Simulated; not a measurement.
**Defect calculation, host ZnSe**

The calculation used an electronic-structure code, DFT PBE, scalar-relativistic, plane waves, PAW. Run with 420 eV cutoff, 2×2×2 k-mesh, shifted by half a step, Gaussian smearing of 0.01 eV, collinear spin in charge +1 alone.

Host crystal, relaxed:

```
Zn Se
1.0
     0.00000    2.86588    2.86588
     2.86588    0.00000    2.86588
     2.86588    2.86588    0.00000
Zn Se
1 1
Direct
  0.00000 0.00000 0.00000
  0.75000 0.75000 0.75000
```

Supercell of 32 atoms, rows in host cell vectors: -3 1 1; 1 1 -3; 1 -3 1. Atoms relax at the host's cell from a start displaced at random by 0.06 Å near the defect, so other minima may exist. The cell is small, so energies carry finite-size errors of tenths of an eV. The host's Kohn–Sham gap is 1.15 eV. Atoms are taken from and returned to the elements' standard states. Charged cells are corrected for image charges with the computed static dielectric tensor (mean 10.8) and aligned with the host's potential at far atoms (alignment terms reach 0.40 eV; the program doubts the alignment in some charges, where it is up to 0.40 eV). No band-filling term is added, and the Fermi level counts from the host's valence band top.

The defect is an interstitial at (0.500, 0.500, 0.500) of the host cell.

| charge | E_f at the valence band top (eV) | over the neutral state (eV) | moment (μB) | largest move (Å) | atoms near the site |
| --- | --- | --- | --- | --- | --- |
| +2 | 0.05 | -3.01 | 0.00 | 0.20 | 4 Se at 2.49 Å, 5 Zn at 2.99 Å, 1 Zn at 3.00 Å |
| +1 | 1.44 | -1.62 | 0.50 | 0.15 | 4 Se at 2.58 Å, 2 Zn at 2.94 Å, 4 Zn at 2.95 Å |
| 0 | 3.05 | 0.00 | 0.00 | 0.22 | 4 Se at 2.70 Å, 6 Zn at 2.85 Å |

Among the charges computed the stable one is +2 at the valence band top and stays so across the gap. In charge +1, 0 the extra carrier would gain by moving to a band edge of the host, so it isn't bound in the gap. In charge +1 the cell has partly filled bands: a level of the defect may be part filled, the carrier may sit in the host's bands, or levels may cross between the k points, so transitions that involve it are doubtful. Other sites of the defect weren't tried. Fractional moments come from partly filled bands of the small cell.

(1) Which element is it? Judge by the nearest distance in charge 0 and covalent radii.
A. P
B. Cl
C. Cs
D. Zn
E. F

Results:

(1) D. The nearest neighbour is Se at 2.70 Å, and the summed covalent radii with Se are 2.22 Å for Cl, 3.64 Å for Cs, 1.77 Å for F, 2.27 Å for P, 2.42 Å for Zn, so Zn fits best. Bonds can miss such sums by a tenth of an ångström or more.

Time and hardware: 6 of the runs behind this (inputs of 2 to 33 atoms) needed 9.8 s to 6.6 min of wall time each (median 99 s), on 1 to 4 threads of Intel Xeon Platinum 8259CL (Skylake/Cascade Lake) or Intel Xeon Platinum 8488C (Sapphire Rapids), where recorded. Among them: PBE single point (32 atoms), 12 s on 4 threads; PBE relaxation (3 runs, 33 atoms), 3.1 to 6.6 min each on 4 threads. Launch command of the longest: `dft run input.yaml --threads 4 --pin off --max-ram 10240MiB --backend cpu --events-out ev --progress --plain --runs-dir out`. Each time covers all that its run computed. Some machines were shared, so the times are rough. The program was a development build.
